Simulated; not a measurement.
Ti₅Al₂C₃: a faulty run and its cure

Intended: Ti₅Al₂C₃, PBE, plane waves and PAW. The input:

```yaml
crystal:
  lattice:
    - [1.5365681492, 0.8871380346, 16.2062720596]
    - [-1.5365681492, 0.8871380346, 16.2062720596]
    - [0.0, -1.7742760691, 16.2062720596]
  atoms:
    - { symbol: Ti, position: [0.5, 0.5, 0.5] }
    - { symbol: Ti, position: [0.784806, 0.784806, 0.784806] }
    - { symbol: Ti, position: [0.690151, 0.690151, 0.690151] }
    - { symbol: Ti, position: [0.309849, 0.309849, 0.309849] }
    - { symbol: Ti, position: [0.215194, 0.215194, 0.215194] }
    - { symbol: Al, position: [0.596098, 0.596098, 0.596098] }
    - { symbol: Al, position: [0.403902, 0.403902, 0.403902] }
    - { symbol: C, position: [0.860022, 0.860022, 0.860022] }
    - { symbol: C, position: [0.139978, 0.139978, 0.139978] }
    - { symbol: C, position: [0.0, 0.0, 0.0] }
basis:
  ecutwfc: 420
kpoints:
  mp_grid: { grid: [12, 12, 12] }
hamiltonian:
  xc: pbe
scf:
  occupations: { method: gaussian, width: 0.1 }
  max_iter: 12
  convergence: { dr2_threshold: "1e-19 eV" }
output:
  forces: true
  stress: true
  eigenvalues: true
```

Command:

```bash
dft run input.yaml --threads 2 --pin off --max-ram 5120MiB --backend cpu --events-out ev --progress --plain --runs-dir out
```

Output, shortened (HF is the Harris–Foulkes energy, dr2 the density residual in eV):

```text
basis.fft_grid_basis auto: the FFT boxes are laid along the combinations [[1, 0, -1], [0, 1, -1], [0, 0, 1]] of the cell's own vectors, 3.073, 3.073 and 16.303 Å long. The dense box has 24×24×120 points. Along the cell's own vectors, as sized, it would have 120×120×120, 25.00 times as many. Of the 12 symmetry operations that the crystal satisfies within crystal.symmetry.tolerance (time reversal apart …
Pseudopotential: Ti, paw, valence charge 12, recommended cutoff 420 eV (normal)
Pseudopotential: Al, paw, valence charge 3, recommended cutoff 420 eV (normal)
Pseudopotential: C, paw, valence charge 4, recommended cutoff 420 eV (normal)
Crystal: 10 atoms, lattice volume = 132.549 Å³
Basis set: ecut = 420 eV, 2575 PW (Γ), FFT grids on a1−a3, a2−a3, a3, exchange–correlation on 48×48×240 points (8 copies of the dense FFT grid, shifted against one another)
Bands: 49, of which v1, the nominal top of the filled ones, is band 39 counted from 1 (38 counted from 0)
Symmetry: 12 space group operations
Space group: R-3m (ITA 166), of the structure as read, at distance tolerance 5.1e-5 Å
k-points: 189 of 1728
Initial density: superposition of atomic densities, corrected by the library's trained network
SCF iter   1: HF=-14333.712432 eV  Δρ=3.34e-3  dr2=2.82e-2
SCF iter   2: HF=-14333.709241 eV  Δρ=1.45e-3  dr2=8.78e-3
SCF iter   3: HF=-14333.708678 eV  Δρ=4.45e-4  dr2=1.67e-3
SCF iter   4: HF=-14333.708571 eV  Δρ=1.60e-4  dr2=3.04e-4
   ...
SCF iter  10: HF=-14333.708473 eV  Δρ=1.43e-7  dr2=2.81e-11
SCF iter  11: HF=-14333.708473 eV  Δρ=4.11e-8  dr2=2.10e-12
SCF iter  12: HF=-14333.708473 eV  Δρ=7.74e-9  dr2=9.38e-14
Error: did not converge after 12 iterations: dr2 = 9.38e-14 (threshold 1.00e-19), under the density mixer `msr1`, which `scf.mixing.algorithm: auto` chose by the deck's other keys (type `scf.mixing.algorithm: msr1` to keep it); raise `scf.max_iter`, which need not help a stalled SCF …
```

Task: Name the fault and the cure.

Result: The fault is an SCF threshold too tight for the iterations allowed. The residual can't fall so far within the iterations allowed. The cure is the default threshold.

Fix:

```diff
 scf:
-  max_iter: 12
-  convergence: { dr2_threshold: "1e-19 eV" }
```

The mended run converges, with a pressure of 0.36 GPa, a largest force of 0.172 eV/Å, no gap.

The mended run took 98 s on 2 threads of Arm Neoverse N1, with other jobs on the host, peak memory 1 GiB.